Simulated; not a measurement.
CaC2:

```xyz
3
Lattice="-1.9343 1.9343 3.2021 1.9343 -1.9343 3.2021 1.9343 1.9343 -3.2021" Properties=species:S:1:pos:R:3 pbc="T T T"
Ca    0.0000    0.0000    0.0000
C     0.0000    0.0000    2.5752
C     0.0000    0.0000    3.8290
```

The cell comes from a database or a generator and needn't be the stable form of this composition.

| Property | Result |
| --- | --- |
| Program | unnamed code |
| Task | relaxation of cell and atoms |
| Functional | BLYP |
| Potentials or basis | built-in PAW |
| Cutoff | 420 eV (not typed: the program's choice for these potentials) |
| k mesh | 10 × 10 × 10 |
| Occupations | fermi-dirac, width 0.05 eV |
| Spin | no spin polarisation |

At the start: volume 15.97 Å³/atom.

Q: Where does the relaxation end?

A: It ends after 8 steps and the volume is 16.75 Å³/atom (+4.9 %); space group I4/mmm (No. 139, to 0.05 Å).

Step by step:
```csv
step,energy change (eV),largest force (eV/Å),volume (Å³)
1,0.0000,0.0435,47.92
2,-0.0039,0.2458,51.77
3,-0.0149,0.0535,50.26
4,-0.0152,0.0114,50.13
5,-0.0152,0.0000,50.13
6,-0.0194,0.0026,50.13
7,-0.0193,0.0003,50.26
8,-0.0195,0.0000,50.26
```

Final structure:
```yaml
crystal:
  lattice:
    - [-1.97870, 1.97870, 3.20903]
    - [1.97870, -1.97870, 3.20903]
    - [1.97870, 1.97870, -3.20903]
  atoms:
    - { symbol: Ca, position: [0.00000, 0.00000, 0.00000] }
    - { symbol: C, position: [0.40216, 0.40216, 0.00000] }
    - { symbol: C, position: [0.59784, 0.59784, 0.00000] }
```

Caveat: the plane-wave basis is chosen anew once the cell has moved, so the energies of steps on either side of that aren't comparable; the PAW data sets come from PBE, with cores solved anew for the run's functional, which leaves a small shift of forces and pressure.

The BLYP cell relaxation behind this (3 atoms in its input) took 17 s of wall time on 2 threads of Intel Xeon Platinum 8259CL (Skylake/Cascade Lake), with a peak memory of 0.44 GiB. Launch command: `dft run input.yaml --threads 2 --pin off --max-ram 5632MiB --backend cpu --events-out ev --progress --plain --runs-dir out`. The host was shared with other jobs. The program was a development build.
